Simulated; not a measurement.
Free-standing chains of the atoms of HgS, named by their start (strip: triangular double chain, ladder: square double chain); atoms and period are relaxed, and energies count from relaxed bulk HgS (F-43m, not its usual structure, 26.88 Å³/atom, gap on the mesh 0.00 eV).

The calculation used an electronic-structure code, DFT PBE, scalar-relativistic, plane waves, PAW.

Settings: cutoff 420 eV, Γ-centred mesh 1×1×26 on the computed 2-atom cell, Gaussian smearing of 0.05 eV; collinear spin from starting moments 0.5 0.5 μB.

Start (strip chain):

```yaml
crystal:
  lattice:
    - [11.10000, 0.00000, 0.00000]
    - [0.00000, 9.30000, 0.00000]
    - [0.00000, 0.00000, 2.47502]
  atoms:
    - { symbol: Hg, position: [0.40534, 0.50000, 0.00000] }
    - { symbol: S, position: [0.59466, 0.50000, 0.50000] }
```

Task: Relax it.

Result: The free energy falls by 307 meV/atom.

```
excess energy (eV per host atom) : 0.783
period (Å)                       : 2.582
gap on the mesh (eV)             : 0
size of the moment (μB per cell) : 0.07
```

Relaxed structure:
```
Hg S
1.0
    11.10000    0.00000    0.00000
     0.00000    9.30000    0.00000
     0.00000    0.00000    2.58234
Hg S
1 1
Direct
  0.38473 0.50000 0.00000
  0.61527 0.50000 0.50000
```

Spin-orbit coupling is left out, which matters for the bands of heavy elements.

Each run keeps its start's symmetry and one magnetic start, so lower states can exist.

It took 80 s on 2 threads of Intel(R) Xeon(R) 6975P-C (Granite Rapids) (shared host), peak memory 0.68 GiB.